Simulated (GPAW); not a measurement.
Wanted: an ASE script for a GPAW 26.7.0 run.

```yaml
Task: relaxation of cell and atoms
Functional: revPBE
Potentials_or_basis: the program's PAW data sets (release 1.2.1) made for this functional
Cutoff: 600 eV
Basis: pw
k_mesh: 10 × 10 × 8
Occupations: fermi-dirac, width 0.05 eV
Spin: no spin polarisation
Maxiter: 150
Optimizer: LBFGS
Fmax: 0.02 eV/Å
Max_steps: 100
Convergence: density=1e-05 forces=0.0001
```

Crystal: MoP.

```
CELL_PARAMETERS angstrom
3.22300 0.00000 0.00000
-1.61150 2.79120 0.00000
0.00000 0.00000 3.19100
ATOMIC_POSITIONS crystal
Mo 0.00000 0.00000 0.00000
P 0.33333 0.66667 0.50000
```

These files were run (other wordings do the same):

run.py

```python
from ase import Atoms
from ase.filters import FrechetCellFilter
from ase.io import write
from ase.optimize import LBFGS
from gpaw import GPAW, PW

atoms = Atoms(['Mo', 'P'],
              cell=[[3.223, 0.0, 0.0],
                    [-1.6115, 2.7911998764, 0.0],
                    [0.0, 0.0, 3.191]],
              scaled_positions=[[0.0, 0.0, 0.0],
                                [0.3333333333, 0.6666666667, 0.5]],
              pbc=True)

calc = GPAW(mode=PW(600),
            xc='revPBE',
            kpts={'size': (10, 10, 8), 'gamma': True},
            occupations={'name': 'fermi-dirac', 'width': 0.05},
            nbands=20,
            convergence={'density': 1e-05, 'forces': 0.0001},
            maxiter=150,
            txt='gpaw.txt')
atoms.calc = calc
opt = LBFGS(FrechetCellFilter(atoms), trajectory='relax.traj', logfile='-')
done = opt.run(fmax=0.02, steps=100)
calc.write('gs.gpw')
write('result.traj', atoms)
print('Converged:', done)
print('Cell:', atoms.cell.cellpar().round(4))
print('Volume:', round(atoms.get_volume(), 4))
print(atoms.get_scaled_positions().round(5))
```

Potentials or basis: the program's PAW data sets (release 1.2.1) made for this functional, pw.

Run with:

```sh
$ OMP_NUM_THREADS=1 python run.py
```

It gave:

| Item | Value |
| --- | --- |
| Relaxed volume | 14.71 Å³/atom |
| Relaxed cell | a = 3.255 Å, b = 3.255 Å, c = 3.205 Å, α = 90.00°, β = 90.00°, γ = 120.00° |
| Space group after relaxing (to 0.05 Å) | P-6m2 (No. 187) |
| Energy gained by relaxing | 5.8 meV/atom |
| Ionic steps | 6 |
| Pressure after relaxing | 0.0 GPa |
| Band gap on the k mesh | none (metal or under the smearing width) |

Caveat: the real-space grid changes only in steps as the cell moves.

It took 100 s on 1 thread of Arm Neoverse V1, on a shared host, peak memory 0.26 GiB.
